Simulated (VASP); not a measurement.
# TiSe under changes of volume

One of the cells (17.399 Å³/atom); the others are scaled copies at fixed shape and fractional positions:

```
Se Ti
1.0
     3.58257    0.00000    0.00000
    -1.79129    3.10260    0.00000
     0.00000    0.00000    6.26119
Se Ti
2 2
Direct
  0.66667 0.33333 0.75000
  0.33333 0.66667 0.25000
  0.00000 0.00000 0.50000
  0.00000 0.00000 0.00000
```

* Program: VASP 6.6.1
* Functional: PBE
* Potentials or basis: VASP PAW PBE potentials, release 64 (Se, Ti_sv)
* Cutoff: 520 eV
* k mesh: 9 × 9 × 5
* Occupations: fermi-dirac, width 0.05 eV
* Spin: no spin polarisation

| volume (Å³/atom) | energy over the lowest point (meV/atom) | pressure (GPa) |
| --- | --- | --- |
| 16.034 | 67.98 | 14.0 |
| 16.375 | 41.95 | 10.6 |
| 16.716 | 22.80 | 7.5 |
| 17.399 | 2.42 | 2.3 |
| 17.740 | 0.00 | 0.1 |
| 18.081 | ? | ? |

What does the run at 18.081 Å³/atom give?

Energy over the lowest point 2.08 meV/atom; pressure -1.9 GPa.

Worked out: A Birch-Murnaghan fit of order 3 (a polynomial in V^(-2/3)) to the other rows has its minimum at 17.75 Å³/atom, just outside them, with B0 = V·E''(V) = 109 GPa and B' = 4.6 at fixed shape and positions, which overstates the stiffness. It gives 2.06 meV/atom at 18.081 Å³/atom, against the run's 2.08, and -dE/dV = -1.9 GPa, against -1.9.

Energies are extrapolated to zero smearing.

Time and hardware: 6 timed runs behind this (PBE equation of state; inputs of 4 atoms) needed 49 to 57 s of wall time each (median 56 s), on one MPI rank of Intel Xeon Platinum 8488C (Sapphire Rapids). Launch command: `mpirun -np 1 vasp_std > vasp.out`. The hosts were shared, so the times are rough.
